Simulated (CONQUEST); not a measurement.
**Ba2CuHgO4 under changes of volume**

One of the cells (19.009 Å³/atom); the others are scaled copies at fixed shape and fractional positions:

```xyz
8
Lattice="3.9337 0.0000 0.0000 0.0000 3.9337 0.0000 0.0000 0.0000 9.8276" Properties=species:S:1:pos:R:3 pbc="T T T"
Hg    0.0000    0.0000    0.0000
Ba    1.9669    1.9669    6.8361
Ba    1.9669    1.9669    2.9916
Cu    0.0000    0.0000    4.9138
O     0.0000    1.9669    4.9138
O     1.9669    0.0000    4.9138
O     0.0000    0.0000    7.8127
O     0.0000    0.0000    2.0149
```

The cell comes from a database or a generator and needn't be the stable form of this composition.

```yaml
Program: CONQUEST 1.3
Functional: PBE
Potentials_or_basis: PseudoDojo NC PBE, DZ, grid of 48 × 48 × 108 points
k_mesh: 7 × 7 × 3
Occupations: fermi-dirac, width 0.05 eV
Spin: no spin polarisation
```

```csv
volume (Å³/atom),energy over the lowest point (meV/atom),pressure (GPa),largest force (eV/Å)
17.869,?,?,?
18.249,11.29,4.6,1.142
18.629,3.20,2.3,0.938
19.009,0.00,0.5,0.721
19.389,0.67,-1.0,0.617
19.770,4.97,-2.5,0.716
20.150,12.68,-3.9,0.808
```

Task: What does the run at 17.869 Å³/atom give?

Result: Energy over the lowest point 24.88 meV/atom; pressure 7.0 GPa; largest force 1.373 eV/Å.

Worked out: A Birch-Murnaghan fit of order 3 (a polynomial in V^(-2/3)) to the other rows has its minimum at 19.13 Å³/atom with B0 = V·E''(V) = 84 GPa and B' = 4.9 at fixed shape and positions, which overstates the stiffness. It gives 24.43 meV/atom at 17.869 Å³/atom, against the run's 24.88, and -dE/dV = 6.7 GPa, against 7.0.

Energies are extrapolated to zero smearing.

Caveats: the atomic basis is small; the basis of atomic orbitals isn't converged, which shifts pressures, moduli and gaps; an odd number of electrons without spin polarisation forces a metal; a magnetic or distorted state may lie lower; the run has no spin polarisation.

Time and hardware: 7 timed runs behind this (PBE equation of state) needed 3.7 to 5.7 min of wall time each (median 4 min), on one thread of AMD EPYC 7R43 (Zen 3). Launch command: `OMP_NUM_THREADS=1 Conquest`. The hosts were shared with other jobs.
